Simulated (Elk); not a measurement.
# BaTe in Elk: the effect of functional

Crystal: BaTe.

```
Ba Te
1.0
     0.00000    3.41000    3.41000
     3.41000    0.00000    3.41000
     3.41000    3.41000    0.00000
Ba Te
1 1
Direct
  0.00000 0.00000 0.00000
  0.50000 0.50000 0.50000
```

Alike in all runs:

| Quantity | Value |
| --- | --- |
| Program | Elk 11.2.3 (patched build) |
| Task | band structure |
| Potentials or basis | APW+lo |
| rgkmax | 8 |
| k mesh | 7 × 7 × 7 |
| Occupations | fermi-dirac, width 0.05 eV |
| Spin | no spin polarisation |

| functional | gap on the mesh (eV) |
| --- | --- |
| PBE | ? |
| LDA | 1.36 |
| PBEsol | 1.39 |
| TB-mBJ | 2.11 |

Task: What does the run with functional PBE give?

Result: gap on the mesh 1.48 eV.

Caveats: spin-orbit coupling is left out, which moves the levels of the heavy elements; some core charge leaks from the spheres; this is a model potential without an energy functional, so only levels have meaning (some runs).

A k mesh can miss the band edges.

Run times: 4 timed runs behind this (inputs of 2 atoms) took 21 s to 2.4 min of wall time each, on 2 threads of Intel Xeon Platinum 8259CL (Skylake/Cascade Lake). The hosts were shared, so the times are rough.
